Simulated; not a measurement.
An input and the part of its output that reports the observables at the nuclei.

The start is a computed structure from the Materials Project (it need not be an observed phase).

```yaml
crystal:
  lattice:
    - [5.64109865, 0.0, 0.0]
    - [0.0, 11.06809814, 0.0]
    - [0.0, 0.0, 5.71234295]
  atoms:
    - { symbol: Bi, position: [0.48321107, 0.10970791, 0.3074914] }
    - { symbol: Bi, position: [0.51678893, 0.89029209, 0.8074914] }
    - { symbol: Bi, position: [0.01678893, 0.10970791, 0.8074914] }
    - { symbol: Bi, position: [0.98321107, 0.89029209, 0.3074914] }
    - { symbol: I, position: [0.00264077, 0.36673665, 0.33031305] }
    - { symbol: I, position: [0.99735923, 0.63326335, 0.83031305] }
    - { symbol: I, position: [0.49735923, 0.36673665, 0.83031305] }
    - { symbol: I, position: [0.50264077, 0.63326335, 0.33031305] }
    - { symbol: O, position: [0.24042126, 0.00017935, 0.07014301] }
    - { symbol: O, position: [0.75957874, 0.99982065, 0.57014301] }
    - { symbol: O, position: [0.25957874, 0.00017935, 0.57014301] }
    - { symbol: O, position: [0.74042126, 0.99982065, 0.07014301] }
    - { symbol: O, position: [0.12112891, 0.21967353, 0.42375475] }
    - { symbol: O, position: [0.87887109, 0.78032647, 0.92375475] }
    - { symbol: O, position: [0.37887109, 0.21967353, 0.92375475] }
    - { symbol: O, position: [0.62112891, 0.78032647, 0.42375475] }
    - { symbol: O, position: [0.84693713, 0.29635229, 0.08393801] }
    - { symbol: O, position: [0.15306287, 0.70364771, 0.58393801] }
    - { symbol: O, position: [0.65306287, 0.29635229, 0.58393801] }
    - { symbol: O, position: [0.34693713, 0.70364771, 0.08393801] }
    - { symbol: O, position: [0.25443505, 0.43122149, 0.17277178] }
    - { symbol: O, position: [0.74556495, 0.56877851, 0.67277178] }
    - { symbol: O, position: [0.24556495, 0.43122149, 0.67277178] }
    - { symbol: O, position: [0.75443505, 0.56877851, 0.17277178] }
kpoints:
  mp_grid: { grid: [4, 2, 4] }
scf:
  occupations: { method: fermi_dirac, width: 0.02 }
hamiltonian:
  xc: pbe
  pseudopotentials: { kind: paw }
output:
  forces: true
  stress: true
  populations: true
  efg:
    quadrupole_moments_barn: { Bi: -0.516, I: -0.68822, O: -0.02558 }
    contact_densities: true
relax:
  f_tol: 0.02
  max_steps: 60
```

```sh
dft run input.yaml --threads 1 --pin off --max-ram 3072MiB --backend cpu --events-out ev --progress --plain --runs-dir out
```

The run relaxes the ions first, and the block belongs to the relaxed positions.

Of the output, the block on the nuclei alone is shown; the set-up, the SCF iterations, energies, forces and stress are cut. One atom of each set with nearly equal values is shown.

```
--- PAW observables at the nuclei: V_zz in 10²¹ V/m², potentials from the cell's mean, atoms counted from 1 ---
  atom   1  Bi V_zz =   +13.511875   η = 0.7644   by run symmetry: allowed   C_q = -168.5853 MHz
            electrostatic potential = -17829.297578 V   contact ρ = 17906889.323727 e/Å³
  atom   5  I  V_zz =   -49.276719   η = 0.0348   by run symmetry: allowed   C_q = +820.0181 MHz
            electrostatic potential = -8887.743623 V   contact ρ = 1604031.330526 e/Å³
  atom   9  O  V_zz =    +2.057683   η = 0.3624   by run symmetry: allowed   C_q = -1.2727 MHz
            electrostatic potential = -626.317935 V   contact ρ = 2159.238759 e/Å³
  atom  13  O  V_zz =   +14.156700   η = 0.3955   by run symmetry: allowed   C_q = -8.7562 MHz
            electrostatic potential = -625.965661 V   contact ρ = 2160.166929 e/Å³
  atom  17  O  V_zz =   +13.760085   η = 0.1041   by run symmetry: allowed   C_q = -8.5109 MHz
            electrostatic potential = -626.061259 V   contact ρ = 2160.452855 e/Å³
  atom  21  O  V_zz =   +13.706033   η = 0.1964   by run symmetry: allowed   C_q = -8.4775 MHz
            electrostatic potential = -626.054087 V   contact ρ = 2160.509606 e/Å³
```

The relaxation (7 steps) took 7.2 min of wall time (7.2 min of CPU time) and 1.1 GiB at its peak, on 1 thread of Arm Neoverse V2 (aarch64; 8 cores open to the job, memory cap 3.0 GiB, no GPU), a shared host with a load of 0.2 a core.

Spin–orbit coupling is left out, which by the program's warning shifts gradients at and beside heavy atoms such as Bi by some per cent, and by up to a factor of two.
